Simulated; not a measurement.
A 4-atom cell of Cs₃Bi (Fm-3m) from a materials database, relaxed with r2SCAN, was run under altered settings. All numbers are computed, without spin polarisation but where a row says otherwise.

```
Cs Bi
1.0
     0.00000    4.68049    4.68049
     4.68049    0.00000    4.68049
     4.68049    4.68049    0.00000
Cs Bi
3 1
Direct
  0.25000 0.25000 0.25000
  0.75000 0.75000 0.75000
  0.50000 0.50000 0.50000
  0.00000 0.00000 0.00000
```

The base run's other keys:
```yaml
kpoints:
  mp_grid: { grid: [2, 2, 2] }
hamiltonian:
  xc: hse06
scf:
  occupations: { method: fixed }
  n_extra_bands: 5
```

It takes 15 iterations with 4015 plane waves at 420 eV and 3 k points, and leaves a mean stress of +0.22 GPa. The gap over this mesh is 0.793 eV. It ran on 4 threads of Arm Neoverse N1, on a shared host.

Outcomes, with energy and stress as changes against the base:

| setting | outcome | ΔF (meV/atom) | Δ mean stress (GPa) | gap on the mesh (eV) | iterations | wall time |
| --- | --- | --- | --- | --- | --- | --- |
| PBE hybrid, exx coeff 0.2, omega 0.1 1/Å | converged | – | 0.0 | 0.895 | 14 | 15 s |
| PBE hybrid, exx coeff 0.35, omega 0.1 1/Å | converged | – | -0.2 | 1.415 | 16 | 15 s |
| hamiltonian.xc: cam_b3lyp | converged | – | +0.2 | 3.087 | 17 | 18 s |
| basis.xc_grid: 3 | converged | 0.0 | 0.0 | 0.793 | 15 | 16 s |

A dash marks a value that wasn't obtained or can't be compared. Stress is positive in compression. The base took 15 s. The base's mesh is coarse for a hybrid, so its own values aren't converged.

- PBE hybrid, exx coeff 0.2, omega 0.1 1/Å. That is 20 % exact exchange, screened with ω = 0.1 1/Å, against HSE06's 25 % screened at 0.208 1/Å. The mean stress moves by 0.0 GPa and the gap on the mesh by +0.102 eV (to 0.895). Totals of different functionals aren't comparable. The program warns that on this mesh the truncation of the exchange isn't bounded, so part of the change can be an error of the mesh.
- PBE hybrid, exx coeff 0.35, omega 0.1 1/Å. That is 35 % exact exchange, screened with ω = 0.1 1/Å, against HSE06's 25 % screened at 0.208 1/Å. The mean stress moves by -0.2 GPa and the gap on the mesh by +0.622 eV (to 1.415). Totals of different functionals aren't comparable. The program warns that on this mesh the truncation of the exchange isn't bounded, so part of the change can be an error of the mesh.
- hamiltonian.xc: cam_b3lyp. The mean stress moves by +0.2 GPa and the gap on the mesh by +2.294 eV (to 3.087). It's another functional on the same cell, so totals aren't comparable.

Within 1 meV an atom, 0.1 GPa and 0.005 eV of the base stay: basis.xc_grid: 3.

Spin-orbit coupling is left out; in compounds of Pb, Bi, Tl or Hg it can lower a gap by up to about 1 eV, split its edges or invert the bands.

The stress of a hybrid is loosely converged in these runs.

The meshes of the hybrids are coarse, so their gaps aren't converged to the digits shown.
